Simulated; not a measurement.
Wanted: the native input for a run.

* Task: band structure
* Functional: PBE
* Potentials or basis: built-in PAW
* Cutoff: 420 eV (not typed: the program's choice for these potentials)
* k mesh: 7 × 7 × 5
* Occupations: fermi-dirac, width 0.05 eV
* Spin: spin-orbit coupling, no magnetisation
* Path: [["G", "X", "M", "G", "Z", "R", "A", "Z"], ["X", "R"], ["M", "A"]]
* Points for each segment of the path: 14

The system is NbRh.

```
Rh Nb
1.0
     2.84200    0.00000    0.00000
     0.00000    2.84200    0.00000
     0.00000    0.00000    3.80900
Rh Nb
1 1
Direct
  0.50000 0.50000 0.50000
  0.00000 0.00000 0.00000
```

The input as run:

input.yaml

```yaml
crystal:
  lattice:
    - [2.842, 0.0, 0.0]
    - [0.0, 2.842, 0.0]
    - [0.0, 0.0, 3.809]
  atoms:
    - { symbol: Rh, position: [0.5, 0.5, 0.5] }
    - { symbol: Nb, position: [0.0, 0.0, 0.0] }
hamiltonian:
  xc: pbe
  pseudopotentials: { kind: paw_fr }
magnetization:
  noncollinear: true
  spin_orbit: true
kpoints:
  mp_grid: { grid: [7, 7, 5] }
  band_path:
    path:
      - [[0.0, 0.0, 0.0], [0.0, 0.5, 0.0], [0.5, 0.5, 0.0], [0.0, 0.0, 0.0], [0.0, 0.0, 0.5], [0.0, 0.5, 0.5], [0.5, 0.5, 0.5], [0.0, 0.0, 0.5]]
      - [[0.0, 0.5, 0.0], [0.0, 0.5, 0.5]]
      - [[0.5, 0.5, 0.0], [0.5, 0.5, 0.5]]
    npoints: 14
scf:
  occupations: { method: fermi_dirac, width: 0.05 }
  n_extra_bands: 6
output:
  forces: true
  stress: true
  eigenvalues: true
  fatbands: false
  write_density: true
  write_potential: true
  elf: true
  volumetric_format: npy
```

Potentials or basis: built-in PAW.

Command:

```console
$ dft run input.yaml --threads 2 --pin off --max-ram 5632MiB --backend cpu --events-out ev --progress --plain --runs-dir out
```

Results of the run:

The pressure is 7.9 GPa and the band gap on the k mesh is none (metal or under the smearing width).

Run time: 9 s on 2 threads of Arm Neoverse V2, on a shared host, peak memory 0.46 GiB.
